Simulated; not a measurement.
**ScRu3: convergence with xc grid**

The system is ScRu3.

```
CELL_PARAMETERS angstrom
3.93844 0.00000 0.00000
0.00000 3.93844 0.00000
0.00000 0.00000 3.93844
ATOMIC_POSITIONS crystal
Ru 0.50357 0.49425 0.99995
Ru 0.50100 0.00221 0.50060
Ru 0.99315 0.49689 0.48667
Sc 0.99950 0.00144 0.00776
```

The cell comes from a database or a generator and needn't be the stable form of this composition.

The cell isn't the ideal one: atoms moved at random, drawn with an rms of 0.05 Å.

| Property | Result |
| --- | --- |
| Program | unnamed code |
| Task | convergence study |
| Functional | PBE |
| Potentials or basis | built-in PAW earlier set |
| Cutoff | 920 eV |
| Density cutoff | 5520 eV |
| k mesh | 5 × 5 × 5 |
| Occupations | cold, width 0.1 eV |
| Spin | no spin polarisation |

These are the settings of the first run; the series varies xc grid, with any setting tied to it.

Hardware: 2 threads of Arm Neoverse V1 (shared host).

| xc grid | energy less the tightest run, at zero smearing (meV/atom) | SCF cycles | CPU time (s) | peak memory (GiB) |
| --- | --- | --- | --- | --- |
| 1 | 0.00 | 10 | 40 | 0.6 |
| 2 | 0.00 | 10 | 41 | 0.62 |
| 3 | 0.00 | 10 | 42 | 0.69 |
| 4 | 0.00 | 10 | 44 | 0.81 |
| 5 | 0.00 | 10 | 48 | 1.1 |

Against the tightest run, the energy stays within 1 meV/atom from 1 on. The tightest run that finished is the yardstick and may itself not be fully converged.
